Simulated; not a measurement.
## ZrCo₃B₂: relaxation

The input file (plane waves):

```yaml
crystal:
  lattice:
    - [2.418354, 4.18871, 0.0]
    - [-2.418354, 4.18871, 0.0]
    - [0.0, 0.0, 3.026547]
  atoms:
    - { symbol: Zr, position: [0.0, 0.0, 0.0] }
    - { symbol: Co, position: [0.5, 0.5, 0.5], spin: 3, spin_axis: [0.0, 0.0, 1.0] }
    - { symbol: Co, position: [0.5, 0.0, 0.5], spin: 3, spin_axis: [0.0, 0.0, 1.0] }
    - { symbol: Co, position: [0.0, 0.5, 0.5], spin: 3, spin_axis: [0.0, 0.0, 1.0] }
    - { symbol: B, position: [0.3333, 0.3334, 0.0] }
    - { symbol: B, position: [0.6666, 0.6667, 0.0] }
  symmetry: { tolerance: 0.0003 }
kpoints:
  mp_grid: { grid: [4, 4, 6], shift: [0, 0, 0] }
magnetization:
  noncollinear: true
  spin_orbit: true
scf:
  occupations: { method: fermi_dirac, width: 0.0446 }
  lower_state_search: "off"
hamiltonian:
  pseudopotentials: { kind: paw_fr }
  xc: pbe
basis:
  ecutwfc: 420
  fft_grid_basis: typed
relax:
  max_steps: 40
  cell: { p_target: 0.0 }
output:
  forces: true
  stress: true
  eigenvalues: true
  bader: true
  populations: true
  elf: true
  write_potential: true
  volumetric_format: npy
  dos:
    e_range: [-12, 8]
    de: 0.05
    projected: { site_lists: { B: [B], Co: [Co], Zr: [Zr] } }
    method: { smearing: { sigma: 0.1, scheme: gaussian } }
checkpoint:
  read: saved_state
```

Launch command:

```bash
dft run input.yaml --threads 2 --pin off --max-ram 3584MiB --backend cpu --events-out ev --progress --plain --runs-dir out
```

Origin of the cell: a database entry, scaled a little.

The saved state is a converged single point of the same cell.

Steps («new basis» is an SCF on plane waves selected anew at the same cell):

```
step  ΔF (meV/atom)  max force component (eV/Å)  P (GPa)  volume (Å³)  SCF iterations   step was
   1            0.0                       0.000     2.83        61.32              17   accepted
   2           -1.2                       0.000     0.67        61.83               9   accepted
   3           -1.3                       0.000    -0.16        62.04               8   accepted
   4           -1.3                       0.000    -0.24        62.05               6   accepted
   5           -1.4                       0.000     0.01        61.99               7   accepted
   6           -1.5                       0.000     0.03        61.99               7  new basis
```

The starting structure.

Space group P6/mmm (No. 191); the run's cell has a = 4.837 Å, b = 4.837 Å, c = 3.027 Å, α = 90.00°, β = 90.00°, γ = 60.00°. Shortest distances: B–Co 2.06 Å, Co–Co 2.42 Å, B–B 2.79 Å, B–Zr 2.79 Å, Co–Zr 2.85 Å, Zr–Zr 3.03 Å.

The relaxed structure.

Space group P6/mmm (No. 191); the run's cell has a = 4.881 Å, b = 4.881 Å, c = 3.005 Å, α = 90.00°, β = 90.00°, γ = 60.00°. Shortest distances: B–Co 2.06 Å, Co–Co 2.44 Å, B–B 2.82 Å, B–Zr 2.82 Å, Co–Zr 2.87 Å, Zr–Zr 3.00 Å.

```yaml
crystal:
  lattice:
    - [2.44039, 4.22689, 0.00000]
    - [-2.44039, 4.22689, 0.00000]
    - [0.00000, 0.00000, 3.00456]
  atoms:
    - { symbol: Zr, position: [0.00000, 0.00000, 0.00000] }
    - { symbol: Co, position: [0.50000, 0.50000, 0.50000] }
    - { symbol: Co, position: [0.50000, 0.00000, 0.50000] }
    - { symbol: Co, position: [0.00000, 0.50000, 0.50000] }
    - { symbol: B, position: [0.33333, 0.33333, 0.00000] }
    - { symbol: B, position: [0.66667, 0.66667, 0.00000] }
```

| Item | Value |
| --- | --- |
| Free energy lowered by | 1.5 meV/atom |
| Volume change | 1.09 % |
| Final pressure | 0.03 GPa |
| Relaxation steps listed | 6 |
| Formation energy (elements under the same functional, gases as molecules, uncorrected) | -0.578 eV/atom |

Caveats: a starting moment was lost; the k mesh is coarse if the cell is a metal; the relaxation held the start's symmetry, so the end may be a saddle point; the run holds no moments, so a magnetic state may lie lower.

It ran for 3.2 min on 2 threads of Arm Neoverse V2, on a shared host, peak memory 0.77 GiB, from a saved density.
